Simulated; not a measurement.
Predict the output of the script below (unnamed code's Python interface).

The script, `reaction_k2gef6.py`:
```python
"""Reaction energy of K2GeF6 from KF and GeF4, after relaxing cells and atoms."""

from collections import Counter
import logging
import sys
import warnings

import dft
import numpy as np

logging.basicConfig(stream=sys.stdout, format="%(levelname)s:%(name)s:%(message)s")
log = logging.getLogger("run")
log.setLevel(logging.INFO)

PHASES = {
    "K2GeF6 P-3m1": (
        [[5.62, 0.0, 0.0], [-2.81, 4.8671, 0.0], [0.0, 0.0, 4.65]],
        [
            ("K", [1 / 3, 2 / 3, 0.7]),
            ("K", [2 / 3, 1 / 3, 0.3]),
            ("Ge", [0.0, 0.0, 0.0]),
            ("F", [0.148, 0.852, 0.22]),
            ("F", [0.148, 0.296, 0.22]),
            ("F", [0.704, 0.852, 0.22]),
            ("F", [0.852, 0.148, 0.78]),
            ("F", [0.296, 0.148, 0.78]),
            ("F", [0.852, 0.704, 0.78]),
        ],
    ),
    "KF Fm-3m": (
        [[0.0, 2.6719, 2.6719], [2.6719, 0.0, 2.6719], [2.6719, 2.6719, 0.0]],
        [
            ("K", [0.0, 0.0, 0.0]),
            ("F", [0.5, 0.5, 0.5]),
        ],
    ),
    "GeF4 I-43m": (
        [[-2.7425, 2.7425, 2.7425], [2.7425, -2.7425, 2.7425], [2.7425, 2.7425, -2.7425]],
        [
            ("Ge", [0.0, 0.0, 0.0]),
            ("F", [0.3496, 0.3496, 0.3496]),
            ("F", [0.6504, 0.0, 0.0]),
            ("F", [0.0, 0.0, 0.6504]),
            ("F", [0.0, 0.6504, 0.0]),
        ],
    ),
}


def build(vectors, sites):
    crystal = dft.Crystal(lattice=dft.Lattice.of(vectors))
    for symbol, position in sites:
        crystal = crystal.atom(symbol, position)
    return crystal


def compute(name, crystal):
    calc = (
        crystal.calculation()
        .functional("pbe")
        .basis(500)
        .kpoints(spacing=0.44)
        .occupations("gaussian", width=0.02)
        .stress()
    )
    calc = calc.relax(force_tolerance=0.01, max_steps=60, cell=True)
    return calc.run(threads=1)


def counts(outcome):
    return Counter(site.symbol for site in outcome.lattice.sites)


def volume_per_atom(outcome):
    return abs(np.linalg.det(outcome.lattice.cell_ang)) / len(outcome.lattice.sites)

warnings.simplefilter("ignore")

phases = {name: build(*cell) for name, cell in PHASES.items()}

done = {name: compute(name, crystal) for name, crystal in phases.items()}

# cells of each reactant that make one cell of the product
elements = sorted(counts(done["K2GeF6 P-3m1"]))
matrix = np.array([[counts(done[name])[e] for name in ("KF Fm-3m", "GeF4 I-43m")] for e in elements], float)
x = np.linalg.lstsq(matrix, [counts(done["K2GeF6 P-3m1"])[e] for e in elements], rcond=None)[0]
energy = done["K2GeF6 P-3m1"].report["energy_sigma0_ev"] - sum(k * done[name].report["energy_sigma0_ev"] for k, name in zip(x, ("KF Fm-3m", "GeF4 I-43m")))
n = len(done["K2GeF6 P-3m1"].lattice.sites)
before = sum(k * len(done[name].lattice.sites) * volume_per_atom(done[name]) for k, name in zip(x, ("KF Fm-3m", "GeF4 I-43m"))) / n
log.info(f"{x[0]:.3f} cells of KF Fm-3m + {x[1]:.3f} cells of GeF4 I-43m -> 1 cell of K2GeF6 P-3m1")
log.info(f"reaction energy {1000 * energy / n:+.1f} meV/atom ({96.4853 * energy / n:+.2f} kJ per mole of atoms)")
log.info(f"volume per atom {before:.3f} -> {volume_per_atom(done['K2GeF6 P-3m1']):.3f} A^3")
```

```console
$ python reaction_k2gef6.py
INFO:run:2.000 cells of KF Fm-3m + 1.000 cells of GeF4 I-43m -> 1 cell of K2GeF6 P-3m1
INFO:run:reaction energy -231.0 meV/atom (-22.29 kJ per mole of atoms)
INFO:run:volume per atom 19.987 -> 15.342 A^3
```

The reaction energy is -231.0 meV an atom, so the product lies below the reactants. The volume per atom goes from 19.987 to 15.342 Å³ (-23.2 %).

In a crystal with a gap the Fermi level's place inside it depends on smearing and mesh. The cells come from databases of deposited and of computed structures, and not all need be stable phases. The reactants and the product are the structures named, not necessarily the lowest of each compound, so sign and change of volume hang on that choice. A semilocal functional's error on such energies is often 0.05 to 0.1 eV an atom, and 0.1 to 0.3 eV against gases such as O2 or F2. Timing: 40 s on 1 thread of Arm Neoverse V2 (shared host), peak memory 0.52 GiB.
